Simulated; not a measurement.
**TiSe2: single point with PBE exchange only**

TiSe2:

```xyz
3
Lattice="3.5360 0.0000 0.0000 -1.7680 3.0623 0.0000 0.0000 0.0000 6.0040" Properties=species:S:1:pos:R:3 pbc="T T T"
Se    1.7740    1.0389    4.4780
Se    0.0069    2.0321    1.5478
Ti    0.0157    0.0149    0.0001
```

The cell isn't the ideal one: atoms moved at random, drawn with an rms of 0.02 Å.

```
Program             : unnamed code
Task                : single point
Functional          : PBE exchange only
Potentials or basis : all-electron LAPW, non-relativistic
Cutoff              : 271 eV (chosen from the basis error)
Basis error allowed : 0.001 eV/atom
k mesh              : 9 × 9 × 5
Occupations         : gaussian, width 0.05 eV
Spin                : collinear spin, random start
Starting moments    : [0.0, 0.0, 1.0] μB
Fixed moment        : 1 μB
```

| Quantity | Value |
| --- | --- |
| Pressure | 14.3 GPa |
| Largest force | 0.913 eV/Å |
| Absolute moment | 1.00 μB per cell |
| Site moments | Se +0.14, +0.15; Ti +0.50 μB |

Forces on the atoms (eV/Å):
```
Se   0.038 -0.040 -0.912
Se   0.029  0.119  0.777
Ti  -0.068 -0.079  0.135
```

Stress tensor (GPa, compression positive):
```
13.93  0.01 -0.03
 0.01 14.33  0.56
-0.03  0.56 14.71
```

Wall time 5.1 min on 2 threads of Arm Neoverse V2, with other jobs on the host, peak memory 1.4 GiB.

Caveat: relativity is left out, which matters for the heavier elements; the total moment is fixed, so each spin has its own Fermi level.
